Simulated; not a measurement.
## Structures of TiMo: which is lowest?

Plane-wave DFT with scalar-relativistic PAW potentials, cutoff 420 eV, Γ-centred meshes chosen by cell and gap, Gaussian smearing with energies taken to zero width. Every cell was relaxed (cell and atoms) in a run of its own, within the symmetry of its start. Functional: PBE.

Relaxed structures (starts from databases or built by putting these elements on another compound's sites):
A. Cmmm, 2 atoms in the computed cell, a = 3.184 Å, b = 4.663 Å, c = 4.299 Å; sites (symmetry × multiplicity) Ti mmm × 2, Mo mmm × 2; start: database
B. P-6m2, 2 atoms in the computed cell, a = 2.821 Å, c = 4.760 Å; sites (symmetry × multiplicity) Ti -6m2 × 1, Mo -6m2 × 1; start: built
C. Pnma, 8 atoms in the computed cell, a = 5.368 Å, b = 4.765 Å, c = 5.073 Å; sites (symmetry × multiplicity) Ti .m. × 4, Mo .m. × 4; start: built

Rank them by energy. Could pressure change the order?

```csv
structure,group,E − E(lowest) (meV/atom),V (Å³/atom),gap on mesh (eV)
A,Cmmm,0.0,15.96,0.00
C,Pnma,152,16.22,0.00
B,P-6m2,299,16.41,0.00
```

A is lowest, 152 meV/atom under C. The lowest is also the densest of these, so pressure wouldn't bring one of the others in at first order. Other structures may lie lower than all of these, and vibrations aren't counted.

Cost: 3 timed runs behind this (PBE cell relaxation; inputs of 2 to 8 atoms) took 69 s to 5 min of wall time each, on one thread of Arm Neoverse V2 or Intel Xeon Platinum 8375C (Ice Lake), where recorded. Some hosts were shared with other jobs. The program was a development build.
